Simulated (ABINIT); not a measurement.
Crystal: CaF2 (Fluorite).

```
Ca F
1.0
     0.00000    2.73100    2.73100
     2.73100    0.00000    2.73100
     2.73100    2.73100    0.00000
Ca F
1 2
Cartesian
  0.0000 0.0000 0.0000
  4.0965 4.0965 4.0965
  1.3655 1.3655 1.3655
```

Program: ABINIT 10.8.3 (patched build). Alike in all runs: no spin polarisation; cell as given; smearing fermi-dirac 0.05 eV.

Task: Order these runs on this cell by their pressure, lowest first.
A. level PBE; potentials or basis JTH PAW PBE v2.0; k mesh 3 × 3 × 3; cutoff (eV) 626; fine-grid cutoff 1224.51 eV; mesh quality coarse
B. level PBEsol; potentials or basis PseudoDojo NC SR PBEsol v0.4.1 standard; k mesh 8 × 8 × 8; cutoff (eV) 1143; mesh quality not flagged
C. level revPBE; potentials or basis JTH PAW PBE v2.0; k mesh 8 × 8 × 8; cutoff (eV) 626; fine-grid cutoff 1224.51 eV; mesh quality not flagged

Result: B (-2.1 GPa), A (2.0 GPa), C (5.1 GPa).

Caveats: some runs use coarse meshes; the PAW data sets were made with another functional, which shifts forces and pressure a little (some runs).

Wall time of the runs with 3 atoms in the input: PBE single point, 5.9 s; revPBE band structure, 67 s; PBEsol band structure, 2.7 min. They ran on one thread of Arm Neoverse V2. Launch command: `abinit run.abi > log 2>&1`. Each time covers all that its run computed. The hosts were shared with other jobs.
